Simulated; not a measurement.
# Ta3Ti: the cost of one run

Program: an electronic-structure code. Level of theory: DFT PBEsol, scalar-relativistic, plane waves, PAW. These are calculated values, not measurements.

1 further run of the same task is left out (set aside as unsound or not needed).

## Step 1: Starting point

Symmetry: Fm-3m, No. 225, cubic system. Conventional cell: a = 6.392 Å, b = 6.392 Å, c = 6.392 Å, α = 90.00°, β = 90.00°, γ = 90.00°. Around Ta (site symmetry -43m) lie 4 Ta at 2.77 Å and 4 Ru at 2.77 Å. Around Ta (site symmetry m-3m) lie 8 Ta at 2.77 Å. Around Ru (site symmetry m-3m) lie 8 Ta at 2.77 Å.

Structure file:

```cif
data_structure
_symmetry_space_group_name_H-M 'Fm-3m'
_symmetry_Int_Tables_number 225
_cell_length_a 6.3923
_cell_length_b 6.3923
_cell_length_c 6.3923
_cell_angle_alpha 90.000
_cell_angle_beta 90.000
_cell_angle_gamma 90.000
_cell_volume 261.20
loop_
_atom_site_label
_atom_site_type_symbol
_atom_site_symmetry_multiplicity
_atom_site_Wyckoff_symbol
_atom_site_fract_x
_atom_site_fract_y
_atom_site_fract_z
_atom_site_occupancy
Ta1 Ta 8 c 0.25000 0.75000 0.75000 1
Ta2 Ta 4 b 0.50000 0.00000 0.00000 1
Ru1 Ru 4 a 0.00000 0.00000 0.00000 1
```

It goes back to an entry of the Materials Project, which need not be the stable form.

This cell was relaxed beforehand with the same method: volume 16.32 Å³/atom, gap on the mesh none (metal).

## Step 2: Ta → Nb: Nb3Ru

Nb3Ru was computed beforehand with the same settings: E(σ→0) = -19303.6841 eV for 4 atoms, gap none (metal).

## Step 3: Ru → Ti: the starting cell

Ta3Ti starts from the relaxed positions of Ta3Ru, with all lengths scaled by 1.015, a guess from tabulated radii.

## Step 4: Quick check of gap, pressure and forces (Ta3Ti)

The input, input.yaml:

```yaml
crystal:
  lattice:
    - [0.0, 3.2434032099, 3.2434032099]
    - [3.2434032099, 0.0, 3.2434032099]
    - [3.2434032099, 3.2434032099, 0.0]
  atoms:
    - { symbol: Ta, position: [0.25, 0.25, 0.25] }
    - { symbol: Ta, position: [0.75, 0.75, 0.75] }
    - { symbol: Ta, position: [0.5, 0.5, 0.5] }
    - { symbol: Ti, position: [0.0, 0.0, 0.0] }
basis:
  ecutwfc: 420
kpoints:
  mp_grid: { grid: [6, 6, 6] }
hamiltonian:
  xc: pbesol
scf:
  occupations: { method: gaussian, width: 0.1 }
output:
  forces: true
  stress: true
  eigenvalues: true
```

Run with:

```
dft run input.yaml --threads 1 --pin off --max-ram 2560MiB --backend cpu --events-out ev --progress --plain --runs-dir out
```

What time and memory should one allow on 1 thread of Intel Xeon Platinum 8259CL at 2.50GHz (Skylake/Cascade Lake), shared host?

About 2.2 s, with a peak of 0.41 GiB.
